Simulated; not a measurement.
Does MoWSe4 in P-6m2 form from MoSe2 and WSe2?

Plane-wave DFT with scalar-relativistic PAW potentials, cutoff 420 eV, Γ-centred meshes chosen by cell and gap, Gaussian smearing with energies taken to zero width. Every cell was relaxed (cell and atoms) in a run of its own, within the symmetry of its start. Functional: PBE+D3(BJ).

The ternary relaxed to P-6m2, 6 atoms in the computed cell, a = 3.278 Å, c = 12.765 Å; sites (symmetry × multiplicity) Mo -6m2 × 1, W -6m2 × 1, Se 3m. × 2 + 3m. × 2.

Total energies hold large constants for each element; a whole number of eV per atom of each element is taken off below, which cancels in a balanced reaction.

```csv
compound,lowest structure computed,structures tried,V (Å³/atom),gap on mesh (eV),"E (eV per formula unit, common shift removed)"
MoWSe4,P-6m2,1,19.79,0.91,-6.5919
MoSe2,P6_3/mmc,4,19.74,0.77,-3.5868
WSe2,P6_3/mmc,3,19.85,0.90,-3.0057
```

Question: Balance the reaction and work out its energy at 0 K.

Answer: The balance is MoSe2 + WSe2 → MoWSe4. ΔE = 0.001 eV per formula unit, 0.1 meV/atom, and the volume changes by 0.0 %. That is within the noise of separate runs, so the calculation can't tell. A lower form of a binary that wasn't tried would raise the value, and a lower form of the ternary would lower it.

Spin-orbit coupling is left out, which matters for the bands of heavy elements. An odd mesh misses points on the zone edge, so a gap read on it can be too wide.

Timing: 3 timed runs behind this (PBE+D3(BJ) cell relaxation; inputs of 6 atoms) needed 24 to 63 s of wall time each, on 1 to 2 threads of Arm Neoverse V1 or Intel Xeon Platinum 8259CL (Skylake/Cascade Lake), where recorded. Launch command of the longest: `dft run input.yaml --threads 2 --pin off --max-ram 5120MiB --backend cpu --events-out ev --progress --plain --runs-dir out`. Some hosts were shared with other jobs. The program was a development build.
